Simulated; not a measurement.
**TiSi2 under changes of volume**

One of the cells (14.162 Å³/atom); the others are scaled copies at fixed shape and fractional positions:

```
Ti Si
1.0
    -1.47287    1.71213    4.21208
     1.47287   -1.71213    4.21208
     1.47287    1.71213   -4.21208
Ti Si
1 2
Direct
  0.00000 0.00000 0.00000
  0.67008 0.67008 0.00000
  0.32992 0.32992 0.00000
```

The cell comes from a database or a generator and needn't be the stable form of this composition.

| Property | Result |
| --- | --- |
| Program | unnamed code |
| Functional | r2SCAN |
| Potentials or basis | all-electron LAPW, scalar-relativistic |
| Cutoff | 202 eV (chosen from the basis error) |
| Basis error allowed | 0.002 eV/atom |
| k mesh | 12 × 12 × 12 |
| Occupations | fermi-dirac, width 0.05 eV |
| Spin | no spin polarisation |

```tsv
volume (Å³/atom)	energy over the lowest point (meV/atom)	pressure (GPa)	largest force (eV/Å)
13.313	?	?	?
13.596	3.61	3.7	0.084
13.879	0.00	0.5	0.064
14.162	1.73	-2.4	0.044
14.446	8.34	-5.0	0.024
14.729	19.27	-7.3	0.005
15.012	34.04	-9.3	0.013
```

Task: What does the run at 13.313 Å³/atom give?

Result: Energy over the lowest point 13.22 meV/atom; pressure 7.3 GPa; largest force 0.104 eV/Å.

Worked out: A Birch-Murnaghan fit of order 3 (a polynomial in V^(-2/3)) to the other rows has its minimum at 13.92 Å³/atom with B0 = V·E''(V) = 147 GPa and B' = 4.4 at fixed shape and positions, which overstates the stiffness. It gives 13.24 meV/atom at 13.313 Å³/atom, against the run's 13.22, and -dE/dV = 7.3 GPa, against 7.3.

Energies are extrapolated to zero smearing.

Timing: 7 timed runs behind this (r2SCAN single point; inputs of 3 atoms) needed 30 to 32 s of wall time each (median 32 s), on 2 threads of Arm Neoverse V1. Launch command: `dft run input.yaml --threads 2 --pin off --max-ram 6144MiB --backend cpu --events-out ev --progress --plain --runs-dir out`. The hosts were shared with other jobs. The program was a development build.
